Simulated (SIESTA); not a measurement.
TaF3:

```xyz
4
Lattice="3.9012 0.0000 0.0000 0.0000 3.9012 0.0000 0.0000 0.0000 3.9012" Properties=species:S:1:pos:R:3 pbc="T T T"
Ta    0.0000    0.0000    0.0000
F     0.0000    0.0000    1.9506
F     0.0000    1.9506    0.0000
F     1.9506    0.0000    0.0000
```

Base run:

```yaml
Program: SIESTA 5.4.2
Functional: vdW-DF2
Potentials_or_basis: PseudoDojo 0.4 standard (PBE files)
Basis: DZP (energy shift 0.003 Ry; two zetas on semicore shells)
Grid_cutoff: 800 Ry
Energy_shift: 0.003 Ry
k_mesh: 7 × 7 × 7
Occupations: fermi-dirac, width 0.05 eV
Spin: no spin polarisation
```

Its results: band gap on the k mesh none (metal or under the smearing width); pressure 34.8 GPa.

Q: After a change of settings the same cell gave: band gap on the k mesh none (metal or under the smearing width); pressure 32.9 GPa. Which change was it?
A. functional from vdW-DF2 to VV10
B. functional from vdW-DF2 to vdW-DF-C09
C. functional from vdW-DF2 to vdW-DF
D. functional from vdW-DF2 to vdW-DF-cx

A: C.

Caveats: the pressure on the cell as given is tens of GPa; short orbitals over semicore shells can move pressures by several GPa; the potentials were made for another functional, which shifts forces and pressure; the basis of atomic orbitals isn't converged, which shifts pressures, moduli and gaps.

Run times: 7 timed runs behind this (inputs of 4 atoms) needed 43 to 91 s of wall time each (median 77 s), on one thread of Intel Xeon Platinum 8488C (Sapphire Rapids). Of these: PBE single point, 43 s; vdW-DF-C09 single point, 76 s; vdW-DF single point, 77 s; vdW-DF2 single point, 91 s. Each time covers all that its run computed. The hosts were shared, so the times are rough.
